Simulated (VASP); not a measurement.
# Mo8Se15 (a cell with a defect) in VASP: single point with PBE

Aim: the single point of Mo8Se15 (a cell with a defect) with PBE.

All numbers are computed with VASP 6.6.1; they aren't measurements. Logs are shortened: lines on timing, memory, paths and dates and some standing lists are left out, and cuts for length are marked.

### 1 The cell of the first run

The cell holds a defect, 23 atoms: a = 6.590 Å, b = 6.590 Å, c = 12.928 Å, α = 90.00°, β = 90.00°, γ = 60.00°.

### 2 Single point, PBE

INCAR

```
SYSTEM = Mo8Se15
PREC = Accurate
ENCUT = 520
EDIFF = 1E-7
ISMEAR = 0
SIGMA = 0.1
LREAL = Auto
LASPH = .TRUE.
NELM = 60
ALGO = Normal
ISIF = 2
LWAVE = .FALSE.
LCHARG = .FALSE.
GGA = PE
NBANDS = 118
```

KPOINTS

```
Automatic mesh
0
G
  3 3 1
  0 0 0
```

POSCAR

```
Mo8Se15
1.0
    3.2951700000      5.7074000000      0.0000000000
   -3.2951700000      5.7074000000      0.0000000000
    0.0000000000      0.0000000000     12.9281320000
Se Mo
15 8
Direct
    0.1856209157      0.1292259498      0.6269619617
    0.3152563673      0.3698720624      0.1181958074
    0.1852584159      0.1308354271      0.8846896056
    0.3188666817      0.3626538005      0.3743031089
    0.1845276183      0.6311036674      0.6268850751
    0.3146539119      0.8682821010      0.1182327810
    0.1846884053      0.6307801092      0.8848819768
    0.3188426820      0.8725591822      0.3740929471
    0.6853075965      0.1292258162      0.6269624258
    0.6840601227      0.1308328233      0.8846883680
    0.8153304116      0.3697254807      0.3760117084
    0.6855843507      0.6289884846      0.6273150676
    0.8174494386      0.8682817174      0.1182320075
    0.6870316288      0.6260972916      0.8871386059
    0.8089821118      0.8725606222      0.3740927924
    0.1399364354      0.2070343393      0.2465328324
    0.3513367758      0.2974803739      0.7556601371
    0.1491843951      0.7020147499      0.2467505746
    0.3528439443      0.7960926993      0.7564906515
    0.6534153645      0.2070347529      0.2465321363
    0.8520172178      0.2961211639      0.7560045798
    0.6532388842      0.6939078026      0.2463848606
    0.8512214998      0.7960911119      0.7564901101
```

Potentials or basis: VASP PAW PBE potentials, release 64 (Se, Mo_sv).

Run with:

```
$ cat potpaw_PBE.64/Se/POTCAR potpaw_PBE.64/Mo_sv/POTCAR > POTCAR
$ mpirun -np 1 vasp_std > vasp.out
```

OUTCAR:

```text
SYSTEM = Mo8Se15
   PREC = Accurate
   ENCUT = 520
   EDIFF = 1E-7
   ISMEAR = 0
   LREAL = Auto
   LASPH = .TRUE.
   NELM = 60
   ISIF = 2
   GGA = PE

 ion  position               nearest neighbor table
   1  0.186  0.129  0.627-  17 2.53  21 2.53  19 2.53
   2  0.315  0.370  0.118-  18 2.52  16 2.55  20 2.55
   3  0.185  0.131  0.885-  21 2.53  17 2.53  19 2.53
   4  0.319  0.363  0.374-  16 2.53  20 2.53  18 2.54
   5  0.185  0.631  0.627-  17 2.53  23 2.54  19 2.54
   6  0.315  0.868  0.118-  18 2.52  22 2.55  16 2.55
   7  0.185  0.631  0.885-  23 2.53  19 2.53  17 2.53
   8  0.319  0.873  0.374-  16 2.52  22 2.52  18 2.55
   9  0.685  0.129  0.627-  17 2.53  21 2.53  23 2.53
  10  0.684  0.131  0.885-  21 2.53  17 2.53  23 2.53
  11  0.815  0.370  0.376-  22 2.50  16 2.50  20 2.50
  12  0.686  0.629  0.627-  21 2.53  23 2.53  19 2.53
  13  0.817  0.868  0.118-  18 2.52  22 2.55  20 2.55
  14  0.687  0.626  0.887-  21 2.53  23 2.55  19 2.55
  15  0.809  0.873  0.374-  20 2.52  22 2.52  18 2.55
  16  0.140  0.207  0.247-  11 2.50   8 2.52   4 2.53   2 2.55   6 2.55  20 3.21  22 3.21  18 3.29
                            18 3.30  22 3.38  20 3.38
  17  0.351  0.297  0.756-  10 2.53   3 2.53   5 2.53   9 2.53   1 2.53   7 2.53  23 3.29  19 3.29
                            21 3.30  21 3.30  19 3.30  23 3.30
  18  0.149  0.702  0.247-  13 2.52   6 2.52   2 2.52   4 2.54  15 2.55   8 2.55  16 3.29  20 3.29
                            22 3.30  22 3.30  20 3.30  16 3.30
  19  0.353  0.796  0.756-   7 2.53  12 2.53   3 2.53   1 2.53   5 2.54  14 2.55  23 3.28  17 3.29
                            21 3.29  21 3.30  17 3.30  23 3.31
  20  0.653  0.207  0.247-  11 2.50  15 2.52   4 2.53   2 2.55  13 2.55  16 3.21  22 3.21  18 3.29
                            18 3.30  22 3.38  16 3.38
  21  0.852  0.296  0.756-  12 2.53   3 2.53  10 2.53   1 2.53   9 2.53  14 2.53  23 3.29  19 3.29
                            17 3.30  17 3.30  19 3.30  23 3.30
  22  0.653  0.694  0.246-  11 2.50  15 2.52   8 2.52   6 2.55  13 2.55  20 3.21  16 3.21  18 3.30
                            18 3.30  16 3.38  20 3.38
  23  0.851  0.796  0.756-   7 2.53  12 2.53  10 2.53   9 2.53   5 2.54  14 2.55  19 3.28  17 3.29
                            21 3.29  21 3.30  17 3.30  19 3.31

  LATTYP: Found a hexagonal cell.
 ALAT       =     6.5903383896
 C/A-ratio  =     1.9616795430

  Lattice vectors:

 A1 = (   3.2951700000,  -5.7074000000,   0.0000000000)
 A2 = (   3.2951700000,   5.7074000000,   0.0000000000)
 A3 = (   0.0000000000,   0.0000000000,  12.9281320000)

Analysis of symmetry for initial positions (statically):
=====================================================================
 Subroutine PRICEL returns:
 Original cell was already a primitive cell.

 Routine SETGRP: Setting up the symmetry group for a
 hexagonal supercell.

 Subroutine GETGRP returns: Found  1 space group operations
[... 151 lines left out ...]
   NUPDOWN=      -1.0000    fix difference up-down
   EMIN   =  10.00;   EMAX   =-10.00  energy-range for DOS
   EFERMI =   0.00;   METHOD = LEGACY
   ISMEAR =     0;   SIGMA  =   0.10  broadening in eV -4-tet -1-fermi 0-gaus
   EFERMI_NEDOS =   21; number of points for ismear=-14 and -15
   IALGO  =     38    algorithm
   IMIX   =      4    mixing-type and parameters
     AMIX     =   0.40;   BMIX     =  1.00
     AMIX_MAG =   1.60;   BMIX_MAG =  1.00
  volume/ion in A,a.u.               =      21.14       142.68
  Fermi-wavevector in a.u.,A,eV,Ry     =   1.221513  2.308324 20.301161  1.492093
  Thomas-Fermi vector in A             =   2.356692
   LORBIT       =      0    0 simple, 1 ext, 2 COOP (PROOUT), +10 PAW based schemes
   GGA     = PE    functional components
   LHFCALC =     F    Hartree Fock is set to
   AEXX    =    0.0000 exact exchange contribution
   IVDW    =     0    specifies the selected vdW correction
   LEPSILON=     F    determine dielectric tensor
   LRPA    =     F    only Hartree local field effects (RPA)
 non-spin polarized calculation
 Gauss-broadening in eV      SIGMA  =   0.10
  energy-cutoff  :      520.00
  volume of cell :      486.27
 maximum number of plane-waves:     13093
 NGX is ok and might be reduce to    50
   NGX = 25   NGY = 25   NGZ = 49

 number of electron     201.9999999 magnetization

 Free energy of the ion-electron system (eV)
  ---------------------------------------------------
  ext. energy  EPLUGINS =         0.00000000
  ---------------------------------------------------
  free energy    TOTEN  =      -153.12855769 eV

  energy without entropy =     -153.12581003  energy(sigma->0) =     -153.12718386

 E-fermi :   6.1479     XC(G=0): -10.4209

 val. band max:        6.0206370332   @ k =   0.0000   0.0000   0.0000
 cond. band min:       6.2952466350   @ k =  -0.3333   0.3333   0.0000
 fundamental gap:      0.2746096018
 Fermi energy:         6.1479483411

 k-point     1 :       0.0000    0.0000    0.0000
  band No.  band energies     occupation
      1     -55.2606      2.00000
      2     -55.1923      2.00000
      3     -55.1706      2.00000
      4     -55.1688      2.00000
      5     -55.1650      2.00000
      6     -55.1617      2.00000
[... 569 lines left out ...]
    112       7.7539      0.00000
    113       7.7719      0.00000
 [bands above 113 left out]

------------------------ aborting loop because EDIFF is reached ----------------------------------------

  FORCE on cell =-STRESS in cart. coord.  units (eV):
  Direction    XX          YY          ZZ          XY          YZ          ZX
  --------------------------------------------------------------------------------------
  -------------------------------------------------------------------------------------
  Total        1.2514913      0.9430808     11.2473522     -0.2704014     -0.0831297      0.1446004
  in kB        4.1234100      3.1072600     37.0577431     -0.8909176     -0.2738955      0.4764290
  external PRESSURE =      14.7628044 kB  Pullay stress =       0.0000000 kB

 VOLUME and BASIS-vectors are now :
 -----------------------------------------------------------------------------
  energy-cutoff  :      520.00
  volume of cell :      486.27
      direct lattice vectors                 reciprocal lattice vectors
     3.295170000  5.707400000  0.000000000     0.151737240  0.087605565  0.000000000
    -3.295170000  5.707400000  0.000000000    -0.151737240  0.087605565  0.000000000
     0.000000000  0.000000000 12.928132000     0.000000000  0.000000000  0.077350695

 POSITION                                       TOTAL-FORCE (eV/Angst)
 -----------------------------------------------------------------------------------
      0.18583      1.79696      8.10545        -0.032238      0.010918     -0.057040
     -0.17997      3.91030      1.52805         0.043496     -0.025998     -0.016197
      0.17933      1.80407     11.43738        -0.024611      0.002874      0.024016
     -0.14429      3.88971      4.83904         0.040462     -0.025740      0.047594
     -1.47154      4.65513      8.10445        -0.032909      0.019954     -0.043468
     -1.82430      6.75149      1.52853         0.047119     -0.013409     -0.010744
[... 15 lines left out ...]
     -0.13401      7.68871      3.18530         0.039551     -0.023246      0.019172
      0.18166      9.40187      9.78000        -0.033446     -0.009324      0.003778
 -----------------------------------------------------------------------------------
    total drift:                                0.038904     -0.016822     -0.001688

  FREE ENERGIE OF THE ION-ELECTRON SYSTEM (eV)
  ---------------------------------------------------
  free  energy   TOTEN  =      -153.1285576880 eV

  energy  without entropy=     -153.1258100320  energy(sigma->0) =     -153.12718386
```

stdout:

```text
POSCAR found type information on POSCAR SeMo
 POSCAR found :  2 types and      23 ions
 scaLAPACK will be used
 LDA part: xc-table for (Slater+PW92), standard interpolation
 POSCAR, INCAR and KPOINTS ok, starting setup
 FFT: planning ... GRIDC
 FFT: planning ... GRID_SOFT
 FFT: planning ... GRID
 WAVECAR not read
 entering main loop
```

It took 8.6 min on 1 thread of Intel Xeon Platinum 8488C (Sapphire Rapids), shared host; peak memory 0.6 GiB.

Results:

```yaml
Free_energy: -153.1286 eV
Pressure: 1.5 GPa
Largest_force: 0.159 eV/Å
Band_gap_on_the_k_mesh: 0.27 eV
```

Forces in eV/Å, atoms in the order of the input:
```
Se  -0.032  0.011 -0.057
Se   0.043 -0.026 -0.016
Se  -0.025  0.003  0.024
Se   0.040 -0.026  0.048
Se  -0.033  0.020 -0.043
Se   0.047 -0.013 -0.011
Se  -0.028  0.019  0.023
Se   0.031 -0.023  0.070
Se  -0.026  0.023 -0.057
Se  -0.015  0.020  0.024
Se   0.035 -0.019  0.078
Se  -0.040  0.023 -0.076
Se   0.034 -0.033 -0.010
Se  -0.090  0.051 -0.121
Se   0.035 -0.015  0.070
Mo   0.022 -0.024  0.013
Mo  -0.028  0.016 -0.007
Mo   0.038 -0.022  0.029
Mo  -0.009  0.033  0.004
Mo   0.032 -0.007  0.013
Mo  -0.039  0.022 -0.020
Mo   0.040 -0.023  0.019
Mo  -0.033 -0.009  0.004
```

Stress tensor (GPa, compression positive):
```
 0.41 -0.09  0.05
-0.09  0.31 -0.03
 0.05 -0.03  3.71
```

Levels at points of the mesh, in eV from the valence-band top:
| k point | band 99 | band 100 | band 101 | band 102 | band 103 | band 104 |
| --- | --- | --- | --- | --- | --- | --- |
| (0.00, 0.00, 0.00) | -0.83 | -0.08 | 0.00 | 0.89 | 0.89 | 1.52 |

Caveat: the k points lie up to 0.49 Å⁻¹ apart; semilocal functionals underestimate gaps, and a narrow one can read as zero.
